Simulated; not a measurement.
Level of theory: DFT PBE, scalar-relativistic, plane waves, PAW. Settings: cutoff 420 eV, Γ-centred meshes spaced at most about 0.3 Å⁻¹, and about 0.25 Å⁻¹ or finer for metals (2π included), Gaussian smearing. No spin polarisation.

All energies are static (0 K, no zero-point motion).

Two forms of YbB6 were relaxed alike.

1. Space group C2/m (No. 12), monoclinic, a = 5.704 Å, b = 3.036 Å, c = 7.169 Å, β = 103.5°. Yb is surrounded by 12 B at 2.60–2.80 Å; around B on its first site lie 1 B at 1.70 Å, 4 B at 1.83–1.88 Å, 2 Yb at 2.60 Å and 1 Yb at 2.77 Å; B on its second site is surrounded by 4 B at 1.76–1.84 Å, 2 B at 2.02 Å and 3 Yb at 2.74–2.80 Å; around B on its third site lie 3 B at 1.70–1.76 Å, 3 B at 1.88 Å and 2 B at 2.02 Å.

2. Space group Pm-3m (No. 221), cubic, a = 4.123 Å. Yb is surrounded by 24 B at 3.03 Å; B is surrounded by 5 B at 1.65–1.75 Å, 1 B at 2.47 Å and 4 Yb at 3.03 Å.

Problem. Which is lower in energy, and by how much?

Solution. Cell 2 is lower, by 0.32 eV/atom. Cell 1 has space group C2/m (No. 12), 8.6 Å³/atom and no gap on its mesh; cell 2 has space group Pm-3m (No. 221), 10.0 Å³/atom and no gap. Counting B atoms around Yb (those within 1.25 times the shortest such distance or 1.15 times the sum of covalent radii), cell 1 has Yb 12 and cell 2 has Yb 24. Cell 1 holds B–B nets (shortest 1.70 Å); cell 2 holds B–B bonds in all directions (shortest 1.65 Å). The lower one is the more open, so pressure narrows the difference. Origin: cell 1, invented; cell 2, reached from a cell as deposited in COD, among other starts.

The 4f shell of Yb is treated without a Hubbard U. Cells relaxed within their symmetry can be saddle points.
